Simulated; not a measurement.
Wanted: the native input for a run.

* Task: relaxation of cell and atoms
* Functional: PBEsol
* Dispersion: D3(BJ)-ATM
* Potentials or basis: built-in PAW
* Cutoff: 420 eV (not typed: the program's choice for these potentials)
* k mesh: 6 × 6 × 7
* Occupations: fermi-dirac, width 0.05 eV
* Spin: no spin polarisation

The system is MgS3.

```xyz
4
Lattice="4.2306 0.0000 0.0000 0.0000 4.8304 0.0000 0.0000 0.0000 3.6644" Properties=species:S:1:pos:R:3 pbc="T T T"
S     2.1153    2.4152    2.3992
S     0.0000    0.0000    1.2652
S     2.1153    0.0000    2.0406
Mg    0.0000    2.4152    0.4025
```

The cell comes from a database or a generator and needn't be the stable form of this composition.

The input as run:

input.yaml

```yaml
crystal:
  lattice:
    - [4.23063406, 0.0, 0.0]
    - [0.0, 4.83044563, 0.0]
    - [0.0, 0.0, 3.66443496]
  atoms:
    - { symbol: S, position: [0.5, 0.5, 0.65472022] }
    - { symbol: S, position: [0.0, 0.0, 0.34525177] }
    - { symbol: S, position: [0.5, 0.0, 0.55686382] }
    - { symbol: Mg, position: [0.0, 0.5, 0.10983519] }
hamiltonian:
  xc: pbesol
  pseudopotentials: { kind: paw }
  dispersion: d3bjatm
kpoints:
  mp_grid: { grid: [6, 6, 7] }
scf:
  occupations: { method: fermi_dirac, width: 0.05 }
output:
  forces: true
  stress: true
  eigenvalues: true
relax:
  f_tol: 0.01
  max_steps: 40
  cell: { stress_tol: 0.05 }
```

Potentials or basis: built-in PAW.

The run is started by

```sh
$ dft run input.yaml --threads 2 --pin off --max-ram 5632MiB --backend cpu --events-out ev --progress --plain --runs-dir out
```

It gave:

```
Relaxed volume                         : 17.58 Å³/atom
Relaxed cell                           : a = 4.168 Å, b = 4.751 Å, c = 3.551 Å, α = 90.00°, β = 90.00°, γ = 90.00°
Space group after relaxing (to 0.05 Å) : Pmm2 (No. 25)
Energy gained by relaxing              : 14.2 meV/atom
Ionic steps                            : 7
Pressure after relaxing                : 0.0 GPa
Largest force after relaxing           : 0.009 eV/Å
```

Caveat: the plane-wave basis is chosen anew once the cell has moved, so the energies of steps on either side of that aren't comparable; the PAW data sets come from PBE, with cores solved anew for the run's functional, which leaves a small shift of forces and pressure.

Wall time 30 s on 2 threads of Arm Neoverse V2, with other jobs on the host, peak memory 0.4 GiB.
